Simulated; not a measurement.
**Li3Hg: pressure against volume**

The task here is to estimate one member of a computed series from the others.

Computed with an electronic-structure code (DFT LDA, scalar-relativistic, unless a step's input says otherwise).

## The starting structure

Symmetry: Fm-3m, No. 225, cubic system. Conventional cell: a = 6.561 Å, b = 6.561 Å, c = 6.561 Å, α = 90.00°, β = 90.00°, γ = 90.00°. Li (site symmetry -43m) has 4 Li at 2.84 Å and 4 Hg at 2.84 Å in its first shell of neighbours. Around Li (site symmetry m-3m) lie 8 Li at 2.84 Å. Around Hg (site symmetry m-3m) lie 8 Li at 2.84 Å.

Coordinates:

```cif
data_structure
_symmetry_space_group_name_H-M 'P 1'
_symmetry_Int_Tables_number 1
_cell_length_a 4.6393
_cell_length_b 4.6393
_cell_length_c 4.6393
_cell_angle_alpha 60.000
_cell_angle_beta 60.000
_cell_angle_gamma 60.000
_cell_volume 70.61
loop_
_atom_site_label
_atom_site_type_symbol
_atom_site_fract_x
_atom_site_fract_y
_atom_site_fract_z
_atom_site_occupancy
Li1 Li 0.25000 0.25000 0.25000 1
Li2 Li 0.75000 0.75000 0.75000 1
Li3 Li 0.50000 0.50000 0.50000 1
Hg1 Hg 0.00000 0.00000 0.00000 1
```

Atoms are numbered in the order of the input: Li1, Li2, Li3, Hg4.

Set-up of the first run:

File input.yaml:

```yaml
crystal:
  lattice:
    - [0.0, 3.2361634839, 3.2361634839]
    - [3.2361634839, 0.0, 3.2361634839]
    - [3.2361634839, 3.2361634839, 0.0]
  atoms:
    - { symbol: Li, position: [0.25, 0.25, 0.25] }
    - { symbol: Li, position: [0.75, 0.75, 0.75] }
    - { symbol: Li, position: [0.5, 0.5, 0.5] }
    - { symbol: Hg, position: [0.0, 0.0, 0.0] }
kpoints:
  mp_grid: { grid: [10, 10, 10] }
  band_path:
    path:
      - [0.0, 0.0, 0.0]
      - [0.5, 0.0, 0.5]
      - [0.625, 0.25, 0.625]
      - [0.375, 0.375, 0.75]
      - [0.0, 0.0, 0.0]
      - [0.5, 0.5, 0.5]
      - [0.5, 0.25, 0.75]
      - [0.5, 0.0, 0.5]
    npoints: 5
scf:
  occupations: { method: fermi_dirac, width: 0.08 }
hamiltonian:
  xc: lda
  pseudopotentials: { kind: all_electron, lapw: { basis_error: 0.0005 } }
output:
  forces: true
  stress: true
  eigenvalues: true
```

Run with:

```bash
> dft run input.yaml --threads 1 --pin off --max-ram 4096MiB --backend cpu --events-out ev --progress --plain --runs-dir out
```

Steps of the session up to this table: Volume × 0.96, LAPW; Volume × 0.96, PAW; Volume × 0.96, crystal datasets; Volume × 0.99, LAPW; Volume × 0.99, PAW; Volume × 0.99, crystal datasets; Volume × 1.02, LAPW; Volume × 1.02, PAW; Volume × 1.02, crystal datasets; Volume × 1.06, LAPW; Volume × 1.06, PAW; Volume × 1.06, crystal datasets.

One of the session's tables, all rows but one given; the rest of the session is left out.

It belongs to the step «The equation of state». 

| method | volume (Å³/atom) | pressure (GPa) |
| --- | --- | --- |
| LAPW | 16.946 | -2.05 |
| LAPW | 17.475 | -2.72 |
| LAPW | 18.005 | -3.28 |
| LAPW | 18.711 | -3.89 |
| PAW | 16.946 | -2.07 |
| PAW | 17.475 | -2.74 |
| PAW | 18.005 | ? |
| PAW | 18.711 | -3.90 |
| crystal datasets | 16.946 | -2.06 |
| crystal datasets | 17.475 | -2.73 |
| crystal datasets | 18.005 | -3.29 |
| crystal datasets | 18.711 | -3.89 |

Q: Estimate the row for PAW, 18.005 from the others.

The run gave: pressure (GPa): -3.30. In the column «pressure (GPa)» it lies between crystal datasets, 18.711 (-3.89) and crystal datasets, 18.005 (-3.29).

To keep in mind: Warnings in the runs' records: gradients without spin orbit, crystal datasets made.

Run times: 11 timed runs behind this (inputs of 4 atoms) took 2.5 to 9.6 s of wall time each (median 3.6 s), on one thread of Intel Xeon 6975P-C (Granite Rapids). The hosts were shared with other jobs. The program was a development build.
